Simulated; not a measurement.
# Property card for ScF3

Method: DFT PBE, scalar-relativistic, plane waves, PAW.

Plane waves to 420 eV, a k mesh through Γ of 6×6×6 on the computed 4-atom cell and Gaussian smearing (0.02 eV); no spin polarisation.

The structure is relaxed at this level of theory with its symmetry kept.

```yaml
crystal:
  lattice:
    - [4.06248, 0.00000, 0.00000]
    - [0.00000, 4.06248, 0.00000]
    - [0.00000, 0.00000, 4.06248]
  atoms:
    - { symbol: Sc, position: [0.00000, 0.00000, 0.00000] }
    - { symbol: F, position: [0.50000, 0.00000, 0.00000] }
    - { symbol: F, position: [0.00000, 0.50000, 0.00000] }
    - { symbol: F, position: [0.00000, 0.00000, 0.50000] }
```

```json
{"Space group": "Pm-3m (No. 221)", "Volume per atom": "16.76 Å³", "Formation energy from the elements' standard states (uncorrected)": "-3.968 eV/atom", "Kohn–Sham band gap": "6.15 eV", "Löwdin character of the top 1 eV of the valence band": "F 2p 98 %", "Löwdin character of the lowest 1 eV of the conduction band": "Sc 3d 90 %, F 2p 8 %", "Bader charges (e)": "Sc (1 in the cell) 2.23, F (3 in the cell) -0.74"}
```

Run times: 3 timed runs behind this (inputs of 2 to 4 atoms) took 3.8 to 29 s of wall time each, on one thread of Arm Neoverse V1 (where recorded). For example: PBE single point, 29 s. Some hosts were shared with other jobs. The program was a development build.
